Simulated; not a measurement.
Runs of the program on NbAs. It takes space group I4_1md (No. 109, tetragonal). Conventional cell: a = 3.452 Å, b = 3.452 Å, c = 11.680 Å, α = 90.00°, β = 90.00°, γ = 90.00°. Around Nb (site symmetry 2mm) lie 6 As at 2.60 to 2.63 Å. As (site symmetry 2mm) has 6 Nb at 2.60 to 2.63 Å as nearest neighbours.

```tsv
task	level	cutoff (eV)	basis error allowed	V0 of scaled cells (Å³/atom)	B0 (GPa)
equation of state	r2SCAN	-	0.002 eV/atom	(b)	173
equation of state	LDA	-	0.002 eV/atom	16.85	187
equation of state	PBEsol	-	0.002 eV/atom	17.16	(a)
equation of state	PBE	-	0.001 eV/atom	17.73	163
```

Alike in all rows: potentials or basis all-electron LAPW, scalar-relativistic; no spin polarisation; cell as given; k mesh 11 × 11 × 11; smearing fermi-dirac 0.05 eV.

**Question.** Fill in the values left out.

**Answer.** (a) 179; (b) 17.58.

Caveats: the cell was scaled at fixed shape and fractional positions, which overstates the stiffness of a crystal with free parameters, most of all of layers and chains.

Not every run made on this cell is shown here.

Run times: 4 timed runs behind this (inputs of 4 atoms) needed 16 to 19 min of wall time each, on 2 threads of AMD EPYC 7R43 (Zen 3) or Arm Neoverse V1. For example: PBEsol equation of state, 16 min; PBE equation of state, 19 min. This isn't a like-for-like benchmark. The hosts were shared, so the times are rough. The program was a development build.
